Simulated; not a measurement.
## GeSe2: single point with PBE

The system is GeSe2.

```xyz
6
Lattice="-2.9683 2.9683 4.7857 2.9683 -2.9683 4.7857 2.9683 2.9683 -4.7857" Properties=species:S:1:pos:R:3 pbc="T T T"
Se    1.5012    1.4159   -1.2486
Se    1.3916    4.4061    1.2234
Se    1.5477   -1.4378    5.9779
Se    1.4794    1.6029    3.5223
Ge    0.0380    0.0085   -0.0048
Ge   -0.0352    2.9641    2.3780
```

The cell comes from a database or a generator and needn't be the stable form of this composition.

The cell isn't the ideal one: atoms moved at random, drawn with an rms of 0.05 Å.

| Item | Value |
| --- | --- |
| Program | unnamed code |
| Task | single point |
| Functional | PBE |
| Potentials or basis | built-in PAW |
| Cutoff | 420 eV (not typed: the program's choice for these potentials) |
| k mesh | 6 × 6 × 6 |
| Occupations | fermi-dirac, width 0.05 eV |
| Spin | no spin polarisation |

```yaml
Pressure: 2.7 GPa
Largest_force: 0.800 eV/Å
Band_gap_on_the_k_mesh: 1.51 eV, indirect (least direct gap 1.83 eV)
```

Forces on the atoms (eV/Å):
```
Se  -0.326  0.541  0.365
Se   0.477  0.458 -0.395
Se  -0.319 -0.590 -0.435
Se   0.371 -0.497  0.379
Ge  -0.339  0.060  0.035
Ge   0.137  0.029  0.051
```

Stress tensor (GPa, compression positive):
```
 2.92  0.34 -0.17
 0.34  3.12 -0.07
-0.17 -0.07  2.11
```

Levels at points of the mesh, in eV from the valence-band top:
```tsv
k point	band 42	band 43	band 44	band 45	band 46	band 47	band 48	band 49	band 50	band 51
(0.00, 0.00, 0.00)	-1.75	-1.71	-0.39	-0.31	0.00	1.83	2.59	2.78	4.45	4.53
(0.00, 0.00, -0.50)	-2.00	-0.85	-0.81	-0.30	-0.27	1.83	2.22	3.79	3.90	4.40
(0.00, -0.50, 0.00)	-2.20	-1.03	-0.94	-0.58	-0.32	2.15	2.70	3.88	4.18	4.99
(0.00, -0.50, -0.50)	-2.28	-1.06	-0.93	-0.57	-0.31	2.19	2.69	3.82	4.24	5.00
(-0.50, 0.00, 0.00)	-2.23	-1.10	-0.95	-0.58	-0.31	2.22	2.69	3.86	4.23	4.90
(-0.50, 0.00, -0.50)	-2.31	-1.13	-0.98	-0.55	-0.31	2.22	2.67	3.92	4.18	4.96
(-0.50, -0.50, 0.00)	-1.98	-0.92	-0.87	-0.28	-0.22	1.84	2.22	3.88	3.94	4.46
(-0.50, -0.50, -0.50)	-2.01	-1.95	-1.82	-0.42	-0.41	1.51	1.98	2.98	3.06	4.58
```

It took 34 s on 2 threads of Intel(R) Xeon(R) Processor @ 2.70GHz, with other jobs on the host, peak memory 0.96 GiB.

A k mesh can miss the band edges.
